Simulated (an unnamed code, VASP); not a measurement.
## One calculation of HgS, two programs

The input INCAR:

```
SYSTEM = HgS
PREC     = Accurate       ! precision mode
ENCUT    = 600            ! plane-wave cutoff, eV
EDIFF    = 1E-7           ! SCF threshold, eV
ISMEAR   = -1             ! smearing method
SIGMA    = 0.05           ! smearing width, eV
LREAL    = .FALSE.        ! projectors in reciprocal space
LASPH    = .TRUE.         ! aspherical terms in the spheres
NELM     = 60             ! most SCF steps
ALGO     = Fast           ! electronic algorithm
ISIF     = 3              ! what is computed and relaxed
LWAVE    = .FALSE.        ! write WAVECAR
LCHARG   = .FALSE.        ! write CHGCAR
GGA      = PE             ! functional
IBRION   = 2              ! ionic algorithm
NSW      = 40             ! ionic steps
EDIFFG   = -0.02          ! ionic threshold
```

The input KPOINTS:

```
Automatic mesh
0
G
  6 6 6
  0 0 0
```

Contents of POSCAR:

```
HgS
1.0
    0.0000000000      2.9258500000      2.9258500000
    2.9258500000      0.0000000000      2.9258500000
    2.9258500000      2.9258500000      0.0000000000
Hg S
1 1
Direct
    0.0000000000      0.0000000000      0.0000000000
    0.7500000000      0.7500000000      0.7500000000
```

The input input.yaml:

```yaml
crystal:
  lattice:
    - [0.0, 2.92585, 2.92585]
    - [2.92585, 0.0, 2.92585]
    - [2.92585, 2.92585, 0.0]
  atoms:
    - { symbol: Hg, position: [0.0, 0.0, 0.0] }
    - { symbol: S, position: [0.75, 0.75, 0.75] }
hamiltonian:
  xc: pbe
  pseudopotentials: { kind: paw }
kpoints:
  mp_grid: { grid: [6, 6, 6] }
scf:
  occupations: { method: fermi_dirac, width: 0.05 }
output:
  forces: true
  stress: true
  eigenvalues: true
relax:
  f_tol: 0.01
  max_steps: 40
  cell: { stress_tol: 0.05 }
```

Measurements of this composition are mostly on another form, of space group No. 152.

Alike in both runs: task relaxation of cell and atoms; functional PBE; k mesh 6 × 6 × 6; occupations fermi-dirac, width 0.05 eV; no spin polarisation.

|  | VASP | unnamed code |
| --- | --- | --- |
| version | VASP 6.6.1 | unnamed code |
| potentials or method | VASP PAW PBE potentials, release 64 (Hg, S) | unnamed-code PAW |
| plane-wave cutoff (eV) | 600 | 420 |
| valence electrons in the cell | 18 | 26 |

The unnamed code gave:

| Item | Value |
| --- | --- |
| gap on the k mesh at the Fermi level, each at its own relaxed structure (eV) | none |
| relaxed volume (Å³/atom) | 26.90 |
| relaxed cell length with the largest relative difference (Å) | 4.238 |
| energy change over the relaxation (meV/atom) | -23 |

Problem. Which values does VASP return?

Solution. gap on the k mesh at the Fermi level, each at its own relaxed structure (eV): none; relaxed volume (Å³/atom): 27.02; relaxed cell length with the largest relative difference (Å): 4.244; energy change over the relaxation (meV/atom): -27.

A gap of «none» marks a metal or a gap that the smearing closes. The two sets of potentials don't hold the same shells in valence.

Caveats: the plane-wave basis is chosen anew once the cell has moved, so the energies of steps on either side of that aren't comparable (unnamed code). The runs have no spin-orbit coupling, so splittings on Hg are missing. Zero-point motion and thermal expansion aren't in these numbers. PBE usually gives volumes a little too large and moduli too small.

Run times:

- unnamed code: 3.3 s of wall time on 2 threads of an Arm Neoverse V1, started by `dft run input.yaml --threads 2 --pin off --max-ram 5632MiB --backend cpu --events-out ev --progress --plain --runs-dir out`.

Each time is that of a single run on a shared host, so it is rough. The unnamed code's time covers its whole relaxation, of 4 steps. The unnamed code was a development build.
